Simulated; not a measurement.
# HfPd (Pm-3m): a series of runs

One crystal, HfPd, is run at these levels: PBE+D4, PBEsol+D3(BJ), PBEsol+D4, RPBE+D3(BJ), RPBE+D4; tasks: relaxation of cell and atoms.

Everything below comes from runs of the program. Logs are shortened: lines on timing, memory, paths and dates and some standing lists are left out, and cuts for length are marked.

**1. The crystal as given**

It takes space group Pm-3m (No. 221, cubic). Conventional cell: a = 3.306 Å, b = 3.306 Å, c = 3.306 Å, α = 90.00°, β = 90.00°, γ = 90.00°. Hf (site symmetry m-3m) has 8 Pd at 2.86 Å as nearest neighbours. Pd (site symmetry m-3m) has 8 Hf at 2.86 Å as nearest neighbours.

The cell comes from a database or a generator and needn't be the stable form of this composition.

**2. Relaxation of cell and atoms, PBE+D4**

input.yaml reads:

```yaml
crystal:
  lattice:
    - [3.30558441, 0.0, 0.0]
    - [0.0, 3.30558441, 0.0]
    - [0.0, 0.0, 3.30558441]
  atoms:
    - { symbol: Hf, position: [0.0, 0.0, 0.0] }
    - { symbol: Pd, position: [0.5, 0.5, 0.5] }
hamiltonian:
  xc: pbe
  pseudopotentials: { kind: paw }
  dispersion: d4
kpoints:
  mp_grid: { grid: [8, 8, 8] }
scf:
  occupations: { method: fermi_dirac, width: 0.05 }
output:
  forces: true
  stress: true
  write_density: true
  write_potential: true
  elf: true
  volumetric_format: npy
relax:
  f_tol: 0.01
  max_steps: 40
  cell: { stress_tol: 0.05 }
```

Potentials or basis: built-in PAW.

Command:

```
$ dft run input.yaml --threads 2 --pin off --max-ram 5632MiB --backend cpu --events-out ev --progress --plain --runs-dir out
```

Log:

```text
Warning: RAYON_NUM_THREADS=2 ignored (pool sized by the plan → 2); use --threads N
Engine: dft, aarch64-unknown-linux-gnu
Pseudopotentials: kind: paw
Pseudopotential: Hf, paw, valence charge 26, recommended cutoff 420 eV (normal), Hf.paw
Pseudopotential: Pd, paw, valence charge 18, recommended cutoff 420 eV (normal), Pd.paw
Functional definition: PBE
  parameter kappa = 0.804
  parameter beta = 0.06672455060314922
  exchange = pbe_x(kappa = kappa, mu = beta*pi^2/3)
  correlation = pbe_c(beta = beta)
Crystal: 2 atoms, lattice volume = 36.120 Å³
Basis set: ecut = 420 eV, 739 PW (Γ), exchange–correlation on 48×48×48 points (8 copies of the dense FFT grid, shifted against one another)
Bands: 27, of which v1, the nominal top of the filled ones, is band 22 counted from 1 (21 counted from 0)
Symmetry: 48 space group operations
Space group: Pm-3m (ITA 221), of the structure as read, at distance tolerance 3.3e-5 Å
k-points: 35 of 512
Non-local potential: Hf, projectors of the file, l = 0: 3, l = 1: 2, l = 2: 2, l = 3: 3
Non-local potential: Pd, projectors of the file, l = 0: 2, l = 1: 2, l = 2: 2, l = 3: 1
PAW form: soft (Blöchl's): semilocal exchange-correlation on the pseudo side does not see the compensation charge
PAW one-centre angular grid: Hf, 590 points (default); XC on 64 Gauss nodes
PAW one-centre angular grid: Pd, 590 points (default); XC on 64 Gauss nodes
Initial density: superposition of atomic densities (neutral atoms: chi_scale 0, normalization atom), corrected by the library's trained network
Initial wavefunctions: pseudopotential atomic-orbital guess
Functional: x = pbe(κ = 0.804, μ = 0.2195149727645171), c = pbe(β = 0.06672455060314922)
SCF iter   1: F=—  HF=-22696.080599 eV  |F-HF|=—  |Δ(HF+E_count)|=         —  Δρ=2.56e-3  dr2=4.25e-3  ethr=1.77e-3  ⟨swp⟩=5.7  Hψ=3694  notcnv=0
preconditioner: auto → Kerker (q_TF=auto, 2.820 Å⁻¹)  [metal: Δε(μ)=0.094 eV  Ē_g=15.113 eV  σ=0.050 eV  W_gap=0.39  n_scr=18 (ndim 8)  ℏωp=36.0 eV  f_vac=0.000  D(μ)=1.34/eV (n_scr^D=6)]
SCF iter   2: F=—  HF=-22696.080637 eV  |F-HF|=—  |Δ(HF+E_count)|=   3.82e-5  Δρ=1.55e-3  dr2=1.62e-3  ethr=9.66e-6  ⟨swp⟩=1.7  Hψ=1355  notcnv=0
SCF iter   3: F=—  HF=-22696.080399 eV  |F-HF|=—  |Δ(HF+E_count)|=   2.38e-4  Δρ=3.28e-4  dr2=6.45e-5  ethr=3.67e-6  ⟨swp⟩=2.2  Hψ=1232  notcnv=0
SCF iter   4: F=—  HF=-22696.080363 eV  |F-HF|=—  |Δ(HF+E_count)|=   3.57e-5  Δρ=1.88e-4  dr2=7.57e-6  ethr=1.47e-7  ⟨swp⟩=2.0  Hψ=1659  notcnv=0
SCF iter   5: F=—  HF=-22696.080380 eV  |F-HF|=—  |Δ(HF+E_count)|=   1.67e-5  Δρ=5.97e-5  dr2=6.04e-7  ethr=1.72e-8  ⟨swp⟩=2.2  Hψ=1557  notcnv=0
SCF iter   6: F=-22696.080380 eV  HF=-22696.080380 eV  |F-HF|=1.74e-8  |Δ(HF+E_count)|=   2.98e-7  Δρ=1.29e-5  dr2=3.74e-8  ethr=2.27e-10  ⟨swp⟩=8.2  Hψ=6065  notcnv=0
SCF 1 converged in 6 iterations: F = -22696.080380 eV  dr2 = 3.74e-8
  Residual-converged pass: ⟨swp⟩=1.1  Hψ=1087  notcnv=0  max |occ|·‖R‖ = 7.1e-9 eV (tolerance 1.0e-8 eV)  dr2=3.74e-8  dr2_onsite=1.96e-8  max |Δocc| = 1.6e-10
relax step   1: F+E_penalty+E_count = -22696.08037997 eV  Δ(F+E_penalty+E_count) = +0.000e0 eV  max|allowed force component| = 3.508e-28 eV/Å  Δτ_max = 0.0000 Å  P = +0.963 GPa  Ω = 36.120 Å³  (6 SCF iters, dr2 threshold 1.00e-7 eV, accepted)
Crystal: 2 atoms, lattice volume = 36.874 Å³
Initial density: handed on by an earlier stage of this run
Initial wavefunctions: those handed on with the density
iter 1 solved again at ethr=8.70e-5 eV; its pass at ethr=3.10e-3 eV (dr2=3.83e-2 eV) is discarded
SCF iter   1: F=—  HF=-22696.083681 eV  |F-HF|=—  |Δ(HF+E_count)|=         —  Δρ=7.46e-3  dr2=3.97e-2  ethr=8.70e-5  ⟨swp⟩=1.0  Hψ=4419  notcnv=0
preconditioner: auto → Kerker (q_TF=auto, 2.810 Å⁻¹)  [metal: Δε(μ)=0.022 eV  Ē_g=15.056 eV  σ=0.050 eV  W_gap=0.11  n_scr=18 (ndim 8)  ℏωp=35.7 eV  f_vac=0.000  D(μ)=1.11/eV (n_scr^D=6)]
SCF iter   2: F=—  HF=-22696.078954 eV  |F-HF|=—  |Δ(HF+E_count)|=   4.73e-3  Δρ=3.59e-3  dr2=1.06e-2  ethr=8.70e-5  ⟨swp⟩=1.1  Hψ=947  notcnv=0
SCF iter   3: F=—  HF=-22696.077105 eV  |F-HF|=—  |Δ(HF+E_count)|=   1.85e-3  Δρ=9.04e-4  dr2=6.59e-4  ethr=2.40e-5  ⟨swp⟩=1.4  Hψ=994  notcnv=0
SCF iter   4: F=—  HF=-22696.076985 eV  |F-HF|=—  |Δ(HF+E_count)|=   1.19e-4  Δρ=4.61e-4  dr2=5.87e-5  ethr=1.50e-6  ⟨swp⟩=2.0  Hψ=1643  notcnv=0
SCF iter   5: F=—  HF=-22696.076948 eV  |F-HF|=—  |Δ(HF+E_count)|=   3.70e-5  Δρ=1.68e-4  dr2=5.64e-6  ethr=1.33e-7  ⟨swp⟩=2.4  Hψ=1672  notcnv=0
SCF iter   6: F=—  HF=-22696.076951 eV  |F-HF|=—  |Δ(HF+E_count)|=   2.46e-6  Δρ=2.40e-5  dr2=2.32e-7  ethr=1.28e-8  ⟨swp⟩=2.1  Hψ=1527  notcnv=0
SCF iter   7: F=-22696.076950 eV  HF=-22696.076950 eV  |F-HF|=1.27e-7  |Δ(HF+E_count)|=   7.66e-7  Δρ=7.05e-6  dr2=9.90e-9  ethr=4.55e-10  ⟨swp⟩=9.0  Hψ=7349  notcnv=0
SCF 2 converged in 7 iterations: F = -22696.076950 eV  dr2 = 9.90e-9
relax step   2: F+E_penalty+E_count = -22696.07694981 eV  Δ(F+E_penalty+E_count) = +3.430e-3 eV  max|allowed force component| = 9.532e-30 eV/Å  Δτ_max = 0.0000 Å  P = -2.242 GPa  Ω = 36.874 Å³  energy of the carried Pulay correction = -2.793e-4 eV  (7 SCF iters, dr2 threshold 2.00e-7 eV, rejected (line search))
Crystal: 2 atoms, lattice volume = 36.343 Å³
iter 1 solved again at ethr=4.59e-5 eV; its pass at ethr=3.10e-3 eV (dr2=2.02e-2 eV) is discarded
SCF iter   1: F=—  HF=-22696.084229 eV  |F-HF|=—  |Δ(HF+E_count)|=         —  Δρ=5.36e-3  dr2=2.01e-2  ethr=4.59e-5  ⟨swp⟩=1.0  Hψ=4203  notcnv=0
preconditioner: auto → Kerker (q_TF=auto, 2.817 Å⁻¹)  [metal: Δε(μ)=0.075 eV  Ē_g=15.103 eV  σ=0.050 eV  W_gap=0.34  n_scr=18 (ndim 8)  ℏωp=35.9 eV  f_vac=0.000  D(μ)=1.58/eV (n_scr^D=18)]
SCF iter   2: F=—  HF=-22696.081946 eV  |F-HF|=—  |Δ(HF+E_count)|=   2.28e-3  Δρ=2.60e-3  dr2=5.34e-3  ethr=4.56e-5  ⟨swp⟩=1.0  Hψ=945  notcnv=0
SCF iter   3: F=—  HF=-22696.081087 eV  |F-HF|=—  |Δ(HF+E_count)|=   8.59e-4  Δρ=7.28e-4  dr2=4.10e-4  ethr=1.21e-5  ⟨swp⟩=2.1  Hψ=1319  notcnv=0
SCF iter   4: F=—  HF=-22696.080939 eV  |F-HF|=—  |Δ(HF+E_count)|=   1.48e-4  Δρ=3.32e-4  dr2=5.73e-5  ethr=9.32e-7  ⟨swp⟩=2.0  Hψ=1616  notcnv=0
SCF iter   5: F=—  HF=-22696.080940 eV  |F-HF|=—  |Δ(HF+E_count)|=   9.08e-7  Δρ=1.07e-4  dr2=2.22e-6  ethr=1.30e-7  ⟨swp⟩=2.1  Hψ=1479  notcnv=0
SCF iter   6: F=—  HF=-22696.080948 eV  |F-HF|=—  |Δ(HF+E_count)|=   7.59e-6  Δρ=1.44e-5  dr2=6.51e-8  ethr=5.06e-9  ⟨swp⟩=2.0  Hψ=1651  notcnv=0
SCF iter   7: F=—  HF=-22696.080948 eV  |F-HF|=—  |Δ(HF+E_count)|=   9.90e-8  Δρ=3.93e-6  dr2=3.02e-9  ethr=1.48e-10  ⟨swp⟩=2.9  Hψ=1802  notcnv=0
SCF iter   8: F=—  HF=-22696.080948 eV  |F-HF|=—  |Δ(HF+E_count)|=   8.37e-9  Δρ=1.41e-6  dr2=6.61e-10  ethr=6.86e-12  ⟨swp⟩=2.7  Hψ=1766  notcnv=0
SCF iter   9: F=—  HF=-22696.080948 eV  |F-HF|=—  |Δ(HF+E_count)|=  5.38e-10  Δρ=3.08e-7  dr2=2.57e-11  ethr=1.50e-12  ⟨swp⟩=2.3  Hψ=1591  notcnv=0
SCF iter  10: F=-22696.080948 eV  HF=-22696.080948 eV  |F-HF|=3.64e-12  |Δ(HF+E_count)|=  1.09e-11  Δρ=7.05e-8  dr2=1.72e-12  ethr=1.00e-12  ⟨swp⟩=5.2  Hψ=4118  notcnv=0
SCF 3 converged in 10 iterations: F = -22696.080948 eV  dr2 = 1.72e-12
relax step   3: F+E_penalty+E_count = -22696.08094758 eV  Δ(F+E_penalty+E_count) = -5.676e-4 eV  max|allowed force component| = 4.312e-29 eV/Å  Δτ_max = 0.0000 Å  P = -0.023 GPa  Ω = 36.343 Å³  energy of the carried Pulay correction = -8.331e-5 eV  (10 SCF iters, accepted)
Initial wavefunctions: pseudopotential atomic-orbital guess (no wavefunctions were taken with the density)
iter 1 solved again at ethr=2.97e-8 eV; its pass at ethr=3.10e-3 eV (dr2=1.31e-5 eV) is discarded
SCF iter   1: F=—  HF=-22696.081005 eV  |F-HF|=—  |Δ(HF+E_count)|=         —  Δρ=1.01e-5  dr2=5.79e-9  ethr=2.97e-8  ⟨swp⟩=3.5  Hψ=6335  notcnv=0
preconditioner: auto → Kerker (q_TF=auto, 2.817 Å⁻¹)  [metal: Δε(μ)=0.087 eV  Ē_g=15.102 eV  σ=0.050 eV  W_gap=0.37  n_scr=18 (ndim 8)  ℏωp=35.9 eV  f_vac=0.000  D(μ)=1.40/eV (n_scr^D=6)]
SCF iter   2: F=—  HF=-22696.081027 eV  |F-HF|=—  |Δ(HF+E_count)|=   2.18e-5  Δρ=6.21e-6  dr2=4.28e-9  ethr=1.32e-11  ⟨swp⟩=2.9  Hψ=2116  notcnv=0
SCF iter   3: F=—  HF=-22696.081027 eV  |F-HF|=—  |Δ(HF+E_count)|=  2.07e-10  Δρ=3.57e-6  dr2=1.15e-9  ethr=9.72e-12  ⟨swp⟩=2.0  Hψ=1422  notcnv=0
SCF iter   4: F=—  HF=-22696.081027 eV  |F-HF|=—  |Δ(HF+E_count)|=  4.29e-10  Δρ=8.45e-7  dr2=7.71e-11  ethr=2.62e-12  ⟨swp⟩=2.9  Hψ=1559  notcnv=0
iter 5 did not close the SCF: its close was put off for the readings that it lacked (scf_convergence_deferred on its scf_iter line)
SCF iter   5: F=-22696.081027 eV  HF=-22696.081027 eV  |F-HF|=0.00e0  |Δ(HF+E_count)|=  1.09e-11  Δρ=1.31e-7  dr2=2.12e-12  ethr=1.00e-12  ⟨swp⟩=1.0  Hψ=946  notcnv=0
SCF iter   6: F=-22696.081027 eV  HF=-22696.081027 eV  |F-HF|=3.64e-12  |Δ(HF+E_count)|=  7.28e-12  Δρ=3.35e-8  dr2=3.82e-13  ethr=1.00e-12  ⟨swp⟩=4.3  Hψ=4218  notcnv=0
SCF 4 converged in 6 iterations: F = -22696.081027 eV  dr2 = 3.82e-13
relax step   4: F+E_penalty+E_count = -22696.08102702 eV  Δ(F+E_penalty+E_count) = -7.944e-5 eV  max|allowed force component| = 8.152e-30 eV/Å  Δτ_max = 0.0000 Å  P = -0.025 GPa  Ω = 36.343 Å³  stress off target by 2.49e-2 GPa  SCF on the basis re-selected at this cell (its energy is not comparable with the rows above)  (6 SCF iters)
basis re-selected at this cell: Δ(F+E_penalty+E_count) = -7.944e-5 eV, ΔP = -0.002 GPa vs the last step (what re-selecting the basis moved, of the pressure what is left beyond the Pulay correction that the steps carried, after the strain that the cell walked since its last selection, with what the two solves' SCF thresholds leave and, on support functions, any second-order correction that the steps lacked; it is no measure of the basis error at this ecutwfc). This SCF's stress stands 2.49e-2 GPa from its target on what of the cell is left free (relax.cell.stress_tol is 5.00e-2 GPa) and its largest allowed force component is 8.15e-30 eV/Å (relax.f_tol is 1.00e-2 eV/Å): within both
SCF converged after 6 iterations
Free energy (F): -22696.081027 eV
Harris-Foulkes:  -22696.081027 eV  (|F-HF|=3.64e-12)
Internal energy: -22696.068628 eV  (E = F + TS)
E sigma→0 (E₀):  -22696.074828 eV
Entropy (-TS):   -0.012399 eV (-6.200 meV/atom)
Fermi energy:    20.885571 eV
--- Per-component energies (eV) ---
  E_band       = -88.361082
  E_kinetic    = 937.166756
  E_local      = -6704.335422  (includes V_loc(G=0)·N_el)
  E_nonlocal   = -1029.460862
  E_hartree    = 3046.585188
  E_xc         = -469.756148
  E_vxc        = -479.113640  (∫ρ·V_xc dr)
  E_paw        = -10676.906860  (= ΣΔE_a)
  E_vpaw       = 1094.211507  (= ΣTr[D̂ρ^β])
  E_aug_tail   = 0.000178  (compensation charges beyond the density's cutoff)
  E_ewald      = -7798.711380
  E_disp       = -0.650077  (pairwise vdW)
  E_smearing   = -0.012399  (= −TS)
  E_closure    = 0.000000  (closes the sum)
  Σ components = -22696.081027   (vs F -22696.081027, Δ=0.00e0)
--- Forces (eV/Å), atoms counted from 1 ---
  atom   1  Hf    -0.00000000     0.00000000    -0.00000000
  atom   2  Pd    -0.00000000     0.00000000    -0.00000000
  max |Σ_I F_I| component: 1.79e-29 eV/Å
--- Stress (GPa, compression-positive) ---
       -0.024875      -0.000000       0.000000
       -0.000000      -0.024875      -0.000000
        0.000000      -0.000000      -0.024875
  P = ⅓ Tr σ = -0.0249 GPa (-0.249 kbar)
--- Band table (eV; the first three rows and the last of 35) ---
  k-point 0: bands = ["-64.1677", "-41.5924", "-29.8743", "-29.8743", "-29.8743", "-10.1081", "-10.1081", "-10.1081", "8.4637", "8.4637", "8.4637", "8.4688", "8.4688", "8.4688", "8.4862", "12.9936", "15.7506", "15.7506", "17.7426", "17.7426", "17.7426", "21.7209", "21.7209", "25.4096", "25.4096", "25.4096", "28.2166"]
  k-point 1: bands = ["-64.1675", "-41.5909", "-29.8779", "-29.8740", "-29.8740", "-10.1518", "-10.1056", "-10.1056", "8.4614", "8.4640", "8.4647", "8.4647", "8.4701", "8.4701", "8.4846", "13.2959", "15.8672", "15.9238", "17.7145", "17.7145", "17.7923", "21.5086", "21.7775", "24.4987", "24.4987", "25.2955", "27.2617"]
  k-point 2: bands = ["-64.1671", "-41.5872", "-29.8865", "-29.8730", "-29.8730", "-10.2561", "-10.0996", "-10.0996", "8.4530", "8.4559", "8.4645", "8.4645", "8.4760", "8.4760", "8.4806", "14.1428", "16.1852", "16.3371", "17.6539", "17.6539", "17.9170", "20.9635", "21.6199", "23.2329", "23.2329", "25.0188", "25.9719"]
  k-point 34: bands = ["-64.1640", "-41.5595", "-29.8957", "-29.8957", "-29.8957", "-10.3363", "-10.3363", "-10.3363", "8.4557", "8.4557", "8.4557", "8.4652", "8.4841", "8.4841", "8.4841", "16.8281", "16.8281", "16.8281", "18.7910", "18.7910", "18.8543", "18.8543", "18.8543", "25.8195", "26.3872", "26.3872", "28.6313"]
--- Relaxed structure (3 steps of the walk, 2 accepted, 1 SCFs on fresh bases) ---
  F+E_penalty+E_count = -22696.08102702 eV   max|allowed force component| = 8.152e-30 eV/Å   (the final SCF, on the basis selected at the relaxed cell)
  cell:  # Å, volume = 36.3430 Å³
    - [3.3123821983999604, 1.6049416203226965e-35, -1.6049416203226965e-35]
    - [-1.1234591342258874e-34, 3.3123821983999604, 0.0]
    - [-3.209883240645393e-35, 0.0, 3.3123821983999604]
  atoms:
    - { symbol: Hf, position: [-1.1704190886730496e-97, 1.7456280370027053e-47, 1.7663271836865316e-47] }
    - { symbol: Pd, position: [0.5000000000000001, 0.5000000000000001, 0.5000000000000001] }
```

Wall time 5.2 s (2 threads of Arm Neoverse V1, shared host); peak memory 0.34 GiB.

What came out:

```yaml
Free_energy: -22696.0810 eV
Relaxed_volume: 18.17 Å³/atom
Relaxed_cell: a = 3.312 Å, b = 3.312 Å, c = 3.312 Å, α = 90.00°, β = 90.00°, γ = 90.00°
Space_group_after_relaxing_to_0.05_Å: Pm-3m (No. 221)
Energy_gained_by_relaxing: 0.3 meV/atom
Ionic_steps: 3
Pressure_after_relaxing: 0.0 GPa
Band_gap_on_the_k_mesh: none (metal or under the smearing width)
```

Step by step:
| step | energy change (eV) | largest force (eV/Å) | volume (Å³) |
| --- | --- | --- | --- |
| 1 | 0.0000 | 0.0000 | 36.12 |
| 2 | -0.0006 | 0.0000 | 36.34 |
| 3 | -0.0006 | 0.0000 | 36.34 |

Final structure:
```yaml
crystal:
  lattice:
    - [3.31238, 0.00000, 0.00000]
    - [0.00000, 3.31238, 0.00000]
    - [0.00000, 0.00000, 3.31238]
  atoms:
    - { symbol: Hf, position: [0.00000, 0.00000, 0.00000] }
    - { symbol: Pd, position: [0.50000, 0.50000, 0.50000] }
```

Caveat: the plane-wave basis is chosen anew once the cell has moved, so the energies of steps on either side of that aren't comparable; pairwise dispersion overbinds metals, which lowers pressure and volume.

**3. Relaxation of cell and atoms, PBEsol+D3(BJ)**

input.yaml: that of step 2 with these lines changed.

```diff
@@ -9,5 +9,5 @@
 hamiltonian:
-  xc: pbe
+  xc: pbesol
   pseudopotentials: { kind: paw }
-  dispersion: d4
+  dispersion: d3bj
 kpoints:
@@ -19,6 +19,2 @@
   stress: true
-  write_density: true
-  write_potential: true
-  elf: true
-  volumetric_format: npy
 relax:
```

Potentials or basis: built-in PAW.

Command:

```
$ dft run input.yaml --threads 2 --pin off --max-ram 5632MiB --backend cpu --events-out ev --progress --plain --runs-dir out
```

It took 6.6 s on 2 threads of Arm Neoverse V1, shared host; peak memory 0.34 GiB.

Results (log left out):

| Item | Value |
| --- | --- |
| Free energy | -22507.1086 eV |
| Relaxed volume | 17.21 Å³/atom |
| Relaxed cell | a = 3.253 Å, b = 3.253 Å, c = 3.253 Å, α = 90.00°, β = 90.00°, γ = 90.00° |
| Space group after relaxing (to 0.05 Å) | Pm-3m (No. 221) |
| Energy gained by relaxing | 21.5 meV/atom |
| Ionic steps | 5 |
| Pressure after relaxing | 0.0 GPa |

The path:
```
step  energy change (eV)  largest force (eV/Å)  volume (Å³)
   1              0.0000                0.0000        36.12
   2             -0.0425                0.0000        34.66
   3             -0.0435                0.0000        34.40
   4             -0.0435                0.0000        34.42
   5             -0.0430                0.0000        34.42
```

Final structure:
```
Hf Pd
1.0
     3.25301    0.00000    0.00000
     0.00000    3.25301    0.00000
     0.00000    0.00000    3.25301
Hf Pd
1 1
Direct
  0.00000 0.00000 0.00000
  0.50000 0.50000 0.50000
```

Caveat: the plane-wave basis is chosen anew once the cell has moved, so the energies of steps on either side of that aren't comparable; the PAW data sets come from PBE, with cores solved anew for the run's functional, which leaves a small shift of forces and pressure. Spin-orbit coupling is left out, which matters for the levels of Hf.

**4. Relaxation of cell and atoms, PBEsol+D4**

input.yaml: that of step 3 with these lines changed.

```diff
@@ -11,3 +11,3 @@
   pseudopotentials: { kind: paw }
-  dispersion: d3bj
+  dispersion: d4
 kpoints:
```

Command:

```
$ dft run input.yaml --threads 2 --pin off --max-ram 5632MiB --backend cpu --events-out ev --progress --plain --runs-dir out
```

Wall time 6.2 s (2 threads of Arm Neoverse V1, shared host); peak memory 0.34 GiB.

Results (log left out):

- Free energy: -22506.3126 eV
- Relaxed volume: 17.59 Å³/atom
- Relaxed cell: a = 3.277 Å, b = 3.277 Å, c = 3.277 Å, α = 90.00°, β = 90.00°, γ = 90.00°
- Space group after relaxing (to 0.05 Å): Pm-3m (No. 221)
- Energy gained by relaxing: 6.4 meV/atom
- Ionic steps: 4
- Pressure after relaxing: 0.0 GPa

The path:
```
step  energy change (eV)  largest force (eV/Å)  volume (Å³)
   1              0.0000                0.0000        36.12
   2             -0.0128                0.0000        35.28
   3             -0.0130                0.0000        35.18
   4             -0.0127                0.0000        35.18
```

Final structure:
```xyz
2
Lattice="3.2766 0.0000 0.0000 0.0000 3.2766 0.0000 0.0000 0.0000 3.2766" Properties=species:S:1:pos:R:3 pbc="T T T"
Hf    0.0000    0.0000    0.0000
Pd    1.6383    1.6383    1.6383
```

Caveat: the plane-wave basis is chosen anew once the cell has moved, so the energies of steps on either side of that aren't comparable; the PAW data sets come from PBE, with cores solved anew for the run's functional, which leaves a small shift of forces and pressure. Spin-orbit coupling is left out, which matters for the levels of Hf.

(Continued in part 2 of 2.)
